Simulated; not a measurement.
**TiBr2 under changes of volume**

One of the cells (24.681 Å³/atom); the others are scaled copies at fixed shape and fractional positions:

```xyz
3
Lattice="3.6290 0.0000 0.0000 -1.8145 3.1428 0.0000 0.0000 0.0000 6.4920" Properties=species:S:1:pos:R:3 pbc="T T T"
Br    1.8145    1.0476    4.8690
Br    0.0000    2.0952    1.6230
Ti    0.0000    0.0000    0.0000
```

```yaml
Program: an electronic-structure code
Functional: PBE
Potentials_or_basis: built-in PAW
Cutoff: "420 eV (not typed: the program's choice for these potentials)"
k_mesh: 8 × 8 × 4
Occupations: fermi-dirac, width 0.05 eV
Spin: no spin polarisation
```

| volume (Å³/atom) | energy over the lowest point (meV/atom) | pressure (GPa) | largest force (eV/Å) |
| --- | --- | --- | --- |
| 23.200 | ? | ? | ? |
| 23.694 | 2.12 | 1.4 | 0.191 |
| 24.187 | 0.00 | 0.1 | 0.035 |
| 24.681 | 1.40 | -0.9 | 0.108 |
| 25.175 | 5.93 | -1.9 | 0.241 |
| 25.668 | 13.26 | -2.7 | 0.363 |
| 26.162 | 23.07 | -3.5 | 0.476 |

Q: What does the run at 23.200 Å³/atom give?

A: Energy over the lowest point 8.19 meV/atom; pressure 2.7 GPa; largest force 0.361 eV/Å.

Worked out: A Birch-Murnaghan fit of order 3 (a polynomial in V^(-2/3)) to the other rows has its minimum at 24.23 Å³/atom with B0 = V·E''(V) = 56 GPa and B' = 4.7 at fixed shape and positions, which overstates the stiffness. It gives 8.21 meV/atom at 23.200 Å³/atom, against the run's 8.19, and -dE/dV = 2.7 GPa, against 2.7.

Energies are extrapolated to zero smearing.

Caveats: the cell's inner coordinates are idealised or old, which leaves forces on the atoms; this functional lacks dispersion, which binds the layers, so the pressure and a relaxed spacing across them are unreliable.

Timing: 7 timed runs behind this (PBE single point; inputs of 3 atoms) took 2.5 to 4 s of wall time each (median 2.8 s), on 2 threads of Arm Neoverse N1. Launch command: `dft run input.yaml --threads 2 --pin off --max-ram 5120MiB --backend cpu --events-out ev --progress --plain --runs-dir out`. The hosts were shared, and the program was a development build.
